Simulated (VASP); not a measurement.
Wanted: the native input for a VASP 6.6.1 run.

| Quantity | Value |
| --- | --- |
| Task | single point |
| Functional | PBEsol |
| Potentials or basis | VASP PAW PBE potentials, release 64 (Sr_sv, Te) |
| Cutoff | 520 eV |
| k mesh | 10 × 10 × 10 |
| Occupations | gaussian, width 0.05 eV |
| Spin | no spin polarisation |
| Dipole correction | no |
| Further INCAR settings | ALGO = Fast; EDIFF = 1e-06; NBANDS = 15 |

The structure of SrTe lies in POSCAR:

```
SrTe
1.0
    4.2905539961     -0.0401433351     -0.0132039687
   -0.0401433351      4.0695203780     -0.0925912974
   -0.0132039687     -0.0925912974      4.2163991999
Sr Te
1 1
Direct
    0.0321851036     -0.0157904419     -0.0078206108
    0.4678148964      0.5157904419      0.5078206108
```

The cell comes from a database or a generator and needn't be the stable form of this composition.

The cell isn't the ideal one: all atoms moved at random, cell strained at random.

These files were run (other wordings do the same):

INCAR

```
PREC = Accurate ; ENCUT = 520
EDIFF = 1E-6 ; ISMEAR = 0
SIGMA = 0.05 ; LREAL = False
LASPH = True ; NELM = 100
ALGO = Fast ; ISIF = 2
LWAVE = False ; LCHARG = False
GGA = PS ; NBANDS = 15
```

KPOINTS

```
regular mesh
0
Gamma
  10 10 10
```

Potentials or basis: VASP PAW PBE potentials, release 64 (Sr_sv, Te).

Launch:

```console
$ cat potpaw_PBE.64/Sr_sv/POTCAR potpaw_PBE.64/Te/POTCAR > POTCAR
$ mpirun -np 1 vasp_std > vasp.out
```

Results of the run:

| Quantity | Value |
| --- | --- |
| Pressure | -3.0 GPa |
| Largest force | 0.134 eV/Å |
| Band gap on the k mesh | 0.32 eV, direct |

Caveat: the PAW data sets were made with another functional, which shifts forces and pressure a little; spin-orbit coupling is left out, which moves the levels of the heavy elements.

It took 4.5 min on 1 thread of Intel(R) Xeon(R) Platinum 8488C (Sapphire Rapids), with other jobs on the host, peak memory 0.66 GiB.
